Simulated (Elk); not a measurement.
Bi2Te3 (Tellurobismuthite):

```xyz
5
Lattice="2.1930 1.2661 10.1657 -2.1930 1.2661 10.1657 0.0000 -2.5323 10.1657" Properties=species:S:1:pos:R:3 pbc="T T T"
Bi    0.0000    0.0000   18.2982
Bi    0.0000    0.0000   12.1988
Te    0.0000    0.0000   24.1079
Te    0.0000    0.0000    6.3891
Te    0.0000    0.0000    0.0000
```

Base run:

| Item | Value |
| --- | --- |
| Program | Elk 11.2.3 (patched build) |
| Functional | PBEsol |
| Potentials or basis | APW+lo |
| rgkmax | 8 |
| k mesh | 7 × 7 × 7 |
| Occupations | fermi-dirac, width 0.05 eV |
| Spin | no spin polarisation |

Its results: band gap on the k mesh 0.23 eV, direct.

Problem. The run is repeated on the same cell with these changes: functional from PBEsol to TB-mBJ. What comes out?

Solution. Band gap on the k mesh 0.56 eV, direct.

Caveats: spin-orbit coupling is left out, which as a rule narrows the gap of such compounds by several tenths of an eV; some core charge leaks from the spheres; this is a model potential without an energy functional, so only levels have meaning (some runs).

Wall time of the runs with 5 atoms in the input: PBEsol band structure, 80 s; TB-mBJ band structure, 19 min. They ran on 8 threads of Intel Xeon 6975P-C (Granite Rapids). Launch command: `OMP_NUM_THREADS=8 elk`. Each time covers all that its run computed. The hosts were shared with other jobs, which can slow a run.
